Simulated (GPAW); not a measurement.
TaSeS:

```
Ta Se S
1.0
     3.43333    0.00000    0.00000
    -1.71666    2.97335    0.00000
     0.00000    0.00000    6.39995
Ta Se S
1 1 1
Direct
  0.00000 0.00000 0.01060
  0.66667 0.33333 0.74391
  0.33333 0.66667 0.24549
```

The cell comes from a database or a generator and needn't be the stable form of this composition.

Base run:

- Program: GPAW 26.7.0
- Functional: PBEsol
- Potentials or basis: PAW data sets generated in the run's folder for this functional
- Cutoff: 600 eV
- Basis: pw
- k mesh: 9 × 9 × 4
- Occupations: fermi-dirac, width 0.05 eV
- Spin: no spin polarisation
- Hubbard terms: Ta d U = 8 eV

Its results: pressure 2.8 GPa; largest force 0.230 eV/Å.

**Question.** The run is repeated on the same cell with these changes: hubbard terms from Ta d U = 8 eV to Ta d U = 4 eV. What comes out?

**Answer.** Pressure -1.0 GPa; largest force 0.215 eV/Å.

Caveats: this functional lacks dispersion, which binds the layers, so the pressure and a relaxed spacing across them are unreliable; U without spin polarisation on a metal has little footing.

Not every run made on this cell is shown here.

Run times: of two timed runs behind this (PBEsol+U band structure; inputs of 3 atoms), the shorter took 1.9 min of wall time and the longer 2.1 min, on one thread of Arm Neoverse V1. The hosts were shared, so the times are rough.
